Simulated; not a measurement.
The system is ZnPt.

```
Pt Zn
1.0
     2.86400    0.00000    0.00000
     0.00000    2.86400    0.00000
     0.00000    0.00000    3.51000
Pt Zn
1 1
Direct
  0.00000 0.00000 0.00000
  0.50000 0.50000 0.50000
```

Base run:

| Property | Result |
| --- | --- |
| Program | unnamed code |
| Functional | r2SCAN |
| Potentials or basis | built-in PAW |
| Cutoff | 500 eV (not typed: the program's choice for these potentials) |
| k mesh | 9 × 9 × 8 |
| Occupations | fermi-dirac, width 0.05 eV |
| Spin | no spin polarisation |

Its results: band gap on the k mesh none (metal or under the smearing width); pressure -3.2 GPa.

Q: After a change of settings the same cell gave: band gap on the k mesh none (metal or under the smearing width); pressure 2.6 GPa. Which change was it?
A. functional from r2SCAN to PBE; cutoff from 500 eV (not typed: the program's choice for these potentials) to 420 eV (not typed: the program's choice for these potentials)
B. functional from r2SCAN to LDA; cutoff from 500 eV (not typed: the program's choice for these potentials) to 420 eV (not typed: the program's choice for these potentials)
C. functional from r2SCAN to PBEsol; cutoff from 500 eV (not typed: the program's choice for these potentials) to 420 eV (not typed: the program's choice for these potentials)
D. functional from r2SCAN to RPBE; cutoff from 500 eV (not typed: the program's choice for these potentials) to 420 eV (not typed: the program's choice for these potentials)

A: A.

Caveats: spin-orbit coupling is left out, which moves the levels of the heavy elements; the PAW data sets come from PBE, with cores solved anew for the run's functional, which leaves a small shift of forces and pressure (some runs).

Time and hardware: 7 timed runs behind this (inputs of 2 atoms) needed 1.9 to 6.3 s of wall time each (median 2 s), on 2 threads of Arm Neoverse V1 or Arm Neoverse V2. Among them: LDA band structure, 1.9 s; RPBE band structure, 2 s; PBE band structure, 2 s; PBEsol band structure, 2.4 s; r2SCAN band structure, 6.3 s. Launch command: `dft run input.yaml --threads 2 --pin off --max-ram 5632MiB --backend cpu --events-out ev --progress --plain --runs-dir out`. This isn't a like-for-like benchmark. The hosts were shared, and the program was a development build.
